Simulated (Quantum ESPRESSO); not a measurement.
HgS:

```
CELL_PARAMETERS angstrom
0.00000 2.79076 2.79076
2.79076 0.00000 2.79076
2.79076 2.79076 0.00000
ATOMIC_POSITIONS crystal
Hg 0.00000 0.00000 0.00000
S 0.50000 0.50000 0.50000
```

Measurements of this composition are mostly on another form, of space group No. 152.

Base run:

| Item | Value |
| --- | --- |
| Program | Quantum ESPRESSO 7.5 |
| Functional | LDA |
| Potentials or basis | SG15 PBE 1.2 |
| Cutoff | 898 eV |
| Density cutoff | 3592 eV |
| k mesh | 8 × 8 × 8 |
| Occupations | fermi-dirac, width 0.05 eV |
| Spin | no spin polarisation |

Its results: band gap on the k mesh none (metal or under the smearing width); pressure -6.8 GPa.

Task: After a change of settings the same cell gave: band gap on the k mesh none (metal or under the smearing width); pressure -4.2 GPa. Which change was it?
A. functional from LDA to revTPSS; k mesh from 8 × 8 × 8 to 6 × 6 × 6
B. functional from LDA to RPBE
C. functional from LDA to AM05
D. functional from LDA to rPW86PBE; dispersion from none to rVV10

Result: C.

AM05 binds less tightly than LDA, so the same cell stands under more pressure.

Caveats: the potentials were made for another functional, which shifts forces and pressure; spin-orbit coupling is left out, which moves the levels of the heavy elements.

Runs at the PBE level aren't shown here.

Run times: 9 timed runs behind this (inputs of 2 atoms) took 76 s to 8.3 min of wall time each (median 83 s), on one thread of Arm Neoverse V1. Of these: RPBE band structure, 76 s; LDA band structure, 78 s; AM05 band structure, 79 s; TPSS band structure, 8.3 min; revTPSS band structure, 8.3 min. The times give a sense of scale, and aren't a controlled comparison. The hosts were shared, so the times are rough.
